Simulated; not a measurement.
Wires are cut from relaxed bulk C (Fd-3m, 5.61 Å³/atom, gap on the mesh 4.07 eV); atoms and period are relaxed, and energies count from that bulk. Caps count from half an H2 molecule.

The calculation used DFT PBEsol, scalar-relativistic, plane waves, PAW.

Settings: cutoff 420 eV, Γ-centred mesh 1×1×6 on the computed 22-atom cell, Gaussian smearing of 0.05 eV; no spin polarisation.

Start ([111] wire, 8 host atoms a period with H caps):

```
C H
1.0
    12.50000    0.00000    0.00000
     0.00000   13.60000    0.00000
     0.00000    0.00000    6.15538
C H
8 14
Cartesian
  6.9754 6.8000 1.0259
  5.5246 6.8000 4.6165
  5.5246 6.8000 3.0777
  6.9754 6.8000 2.5647
  6.2500 8.0565 5.1295
  6.2500 5.5435 0.5129
  6.2500 5.5435 5.1295
  6.2500 8.0565 0.5129
  8.0031 6.8000 0.6626
  4.4969 6.8000 4.9799
  5.0108 7.6900 2.7144
  5.0108 5.9100 2.7144
  7.4892 5.9100 2.9281
  7.4892 7.6900 2.9281
  5.7362 8.9464 4.7661
  7.2777 8.0565 4.7661
  6.7638 4.6536 0.8763
  5.2223 5.5435 0.8763
  5.7362 4.6536 4.7661
  7.2777 5.5435 4.7661
  6.7638 8.9464 0.8763
  5.2223 8.0565 0.8763
```

Task: What does the relaxation give?

Result: The free energy falls by 17 meV/atom.

| Property | Result |
| --- | --- |
| excess energy (eV per host atom) | -0.507 |
| line energy (eV/Å) | -0.630 |
| period (Å) | 6.445 |
| gap on the mesh (eV) | 5.91 |
| highest filled level or Fermi level under vacuum (eV) | 6.56 |

Relaxed structure:
```yaml
crystal:
  lattice:
    - [12.50000, 0.00000, 0.00000]
    - [0.00000, 13.60000, 0.00000]
    - [0.00000, 0.00000, 6.44534]
  atoms:
    - { symbol: C, position: [0.55046, 0.50000, 0.16683] }
    - { symbol: C, position: [0.44954, 0.50000, 0.74983] }
    - { symbol: C, position: [0.44574, 0.50000, 0.51239] }
    - { symbol: C, position: [0.55426, 0.50000, 0.40427] }
    - { symbol: C, position: [0.50192, 0.59199, 0.84017] }
    - { symbol: C, position: [0.49808, 0.40801, 0.07650] }
    - { symbol: C, position: [0.50192, 0.40801, 0.84017] }
    - { symbol: C, position: [0.49808, 0.59199, 0.07650] }
    - { symbol: H, position: [0.63475, 0.50000, 0.11255] }
    - { symbol: H, position: [0.36525, 0.50000, 0.80412] }
    - { symbol: H, position: [0.39939, 0.56496, 0.46183] }
    - { symbol: H, position: [0.39939, 0.43504, 0.46183] }
    - { symbol: H, position: [0.60061, 0.43504, 0.45484] }
    - { symbol: H, position: [0.60061, 0.56496, 0.45484] }
    - { symbol: H, position: [0.46260, 0.65840, 0.77743] }
    - { symbol: H, position: [0.58645, 0.59539, 0.78960] }
    - { symbol: H, position: [0.53740, 0.34160, 0.13924] }
    - { symbol: H, position: [0.41355, 0.40461, 0.12707] }
    - { symbol: H, position: [0.46260, 0.34160, 0.77743] }
    - { symbol: H, position: [0.58645, 0.40461, 0.78960] }
    - { symbol: H, position: [0.53740, 0.65840, 0.13924] }
    - { symbol: H, position: [0.41355, 0.59539, 0.12707] }
```

Each run keeps its start's symmetry and one magnetic start, so lower states can exist.

It took 40 s on 4 threads of Arm Neoverse V2, with other jobs on the host, peak memory 1.5 GiB.